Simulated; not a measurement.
# YMn$_{2}$Si$_{2}$: which magnetic state is lowest?

These are results of DFT PBE, scalar-relativistic, plane waves, PAW, not measurements.

```
Y Mn Si
1.0
    -1.96200    1.96200    5.22850
     1.96200   -1.96200    5.22850
     1.96200    1.96200   -5.22850
Y Mn Si
1 2 2
Direct
  0.00000 0.00000 0.00000
  0.75000 0.25000 0.50000
  0.25000 0.75000 0.50000
  0.37500 0.37500 0.00000
  0.62500 0.62500 0.00000
```

- plane-wave cutoff: 420 eV
- Γ-centred k-mesh: 12×12×12
- occupation rule: Gaussian smearing, 0.1 eV
- list of starting moments (μB, in atom order): 0 4 4 0 0
- check for lower electronic states after the SCF: off

Each order was relaxed in cell and atoms. A propagation vector, in units of the reciprocal vectors, doubles the cell, which takes an equally dense mesh. Site moments are spin moments in atom-centred spheres that scale with the neighbour distance. The states are those that the runs reached from these starts; a lower one can exist.

Task: Starts tried: no spin; ferromagnetic; antiferromagnetic, doubled cell, propagation vector (1/2, 1/2, 1/2). Which state comes out lowest, and what are the moments?

Result: The lowest state is antiferromagnetic, reached from the start “antiferromagnetic, doubled cell, propagation vector (1/2, 1/2, 1/2)”, with site moments (μB) Mn +1.90 (×2), Si -0.06 (×2), Si +0.06 (×2), Mn -1.90 (×2).

| start | ends | energy above lowest (meV/atom) | site moments (μB) | gap on mesh (eV) | volume (Å³/atom) |
| --- | --- | --- | --- | --- | --- |
| no spin | non-magnetic | 117 | none over 0.05 | metal | 15.33 |
| ferromagnetic | ferromagnetic | 5.17 | Y -0.06, Mn +1.81 (×2), Si -0.06 (×2) | metal | 15.65 |
| antiferromagnetic, doubled cell, propagation vector (1/2, 1/2, 1/2) | antiferromagnetic | 0.00 | Mn +1.90 (×2), Si -0.06 (×2), Si +0.06 (×2), Mn -1.90 (×2) | metal | 15.68 |

Cost: 3 runs of about 16 core-minutes in all, on Arm Neoverse V1 (shared hosts).